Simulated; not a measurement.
A run of the program is set up as follows.

File input.yaml:

```yaml
crystal:
  lattice:
    - [3.63966418, 0.0, 0.0]
    - [-1.81983209, 3.1520416411, 0.0]
    - [0.0, 0.0, 6.05556247]
  atoms:
    - { symbol: Hf, position: [0.0, 0.0, 0.0] }
    - { symbol: S, position: [0.3333333333, 0.6666666667, 0.23604795] }
    - { symbol: S, position: [0.6666666667, 0.3333333333, 0.76395205] }
kpoints:
  mp_grid: { grid: [8, 8, 5] }
  band_path:
    path:
      - [0.0, 0.0, 0.0]
      - [0.5, 0.0, 0.0]
      - [0.3333333333, 0.3333333333, 0.0]
      - [0.0, 0.0, 0.0]
      - [0.0, 0.0, 0.5]
      - [0.5, 0.0, 0.5]
      - [0.3333333333, 0.3333333333, 0.5]
      - [0.0, 0.0, 0.5]
    npoints: 8
scf:
  occupations: { method: fermi_dirac, width: 0.05 }
hamiltonian:
  xc: pbesol
  pseudopotentials: { kind: all_electron, lapw: { basis_error: 0.002 } }
output:
  forces: true
  stress: true
  eigenvalues: true
```

Potentials or basis: all-electron LAPW, scalar-relativistic.

Command:

```console
$ dft run input.yaml --threads 2 --pin off --max-ram 6144MiB --backend cpu --events-out ev --progress --plain --runs-dir out
```

(1) What does it give for the band gap along the path?

(2) Predict the pressure.

(3) Estimate the largest force.

## Answers

(1) 1.09 eV, indirect (least direct gap 1.90 eV).

(2) -1.4 GPa.

(3) 0.011 eV/Å.

Caveat: spin-orbit coupling is left out, which moves the levels of the heavy elements; this functional lacks dispersion, which binds the layers, so the pressure and a relaxed spacing across them are unreliable.

**What was measured.**

“Stress-Tuned Optical Transitions in Layered 1T-MX2 (M= Hf, Zr, Sn; X= S, Se) Crystals”, 2022, arxiv:2210.12074 quotes, for a bulk crystal of HfS2: band gap 1.96 eV (indirect).

A measured gap of HfS2 is 1.96 eV (indirect; quoted in “Stress-Tuned Optical Transitions in Layered 1T-MX2 (M= Hf, Zr, Sn; X= S, Se) Crystals”, 2022, arxiv:2210.12074); the calculated 1.09 eV misses it by -0.87 eV. Spin-orbit coupling on Hf is left out. The value is that of PBEsol, without temperature or zero-point motion. Semilocal functionals fall short of measured gaps as a rule. The cell is a database's relaxed one, not the measured one, which moves gaps too.

The PBEsol band structure behind this (3 atoms in its input) took 16 s (wall time) on 2 threads of Arm Neoverse V1, with a peak memory of 0.38 GiB. The host was shared, so the time is rough. The program was a development build.
